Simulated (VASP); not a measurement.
The system is CsMg3.

```
Cs Mg
1.0
     3.75260    0.00000    0.00000
     0.00000    4.90076    0.00000
     0.00000    0.00000    8.43452
Cs Mg
1 3
Direct
  0.50000 0.00000 0.13759
  0.50000 0.50000 0.74904
  0.00000 0.50000 0.44918
  0.00000 0.00000 0.66419
```

The cell comes from a database or a generator and needn't be the stable form of this composition.

| Item | Value |
| --- | --- |
| Program | VASP 6.6.1 |
| Task | relaxation of cell and atoms |
| Functional | PBEsol |
| Potentials or basis | VASP PAW PBE potentials, release 64 (Cs_sv, Mg) |
| Cutoff | 600 eV |
| k mesh | 5 × 5 × 3 |
| Occupations | fermi-dirac, width 0.05 eV |
| Spin | no spin polarisation |

At the start: pressure -0.7 GPa; volume 38.78 Å³/atom.

**Question.** Where does the relaxation end?

**Answer.** Over 17 steps the energy falls by 16.5 meV/atom and the volume is 35.96 Å³/atom (-7.3 %); space group Pmm2 (No. 25, to 0.05 Å).

The path:
```tsv
step	energy change (eV)	largest force (eV/Å)	pressure (GPa)	volume (Å³)
1	0.0000	0.0853	-0.66	155.12
2	-0.0302	0.0601	-0.42	151.52
3	-0.0521	0.0890	0.01	146.33
4	-0.0526	0.1090	0.12	145.22
5	-0.0526	0.1054	0.10	145.41
6	-0.0549	0.0819	0.01	145.81
7	-0.0562	0.0339	-0.17	146.65
8	-0.0563	0.0444	-0.13	146.46
9	-0.0583	0.0303	-0.11	145.87
10	-0.0623	0.0455	-0.03	144.07
11	-0.0564	0.0865	0.20	140.37
12	-0.0630	0.0537	0.02	143.37
13	-0.0630	0.0574	0.03	143.11
14	-0.0643	0.0543	0.02	142.98
15	-0.0646	0.0544	0.02	142.89
16	-0.0653	0.0384	0.00	143.20
17	-0.0660	0.0073	-0.05	143.84
```

Final structure:
```xyz
4
Lattice="3.5721 0.0000 0.0000 0.0000 5.0849 0.0000 0.0000 0.0000 7.9192" Properties=species:S:1:pos:R:3 pbc="T T T"
Cs    1.7861    0.0000    1.0871
Mg    1.7861    2.5424    5.9915
Mg    0.0000    2.5424    3.5260
Mg    0.0000    0.0000    5.2338
```

Caveat: the PAW data sets were made with another functional, which shifts forces and pressure a little.

Timing: the PBEsol cell relaxation behind this (4 atoms in its input) needed 3 min on one MPI rank of Intel Xeon 6975P-C (Granite Rapids). Launch command: `mpirun -np 1 vasp_std > vasp.out`. The host was shared with other jobs.
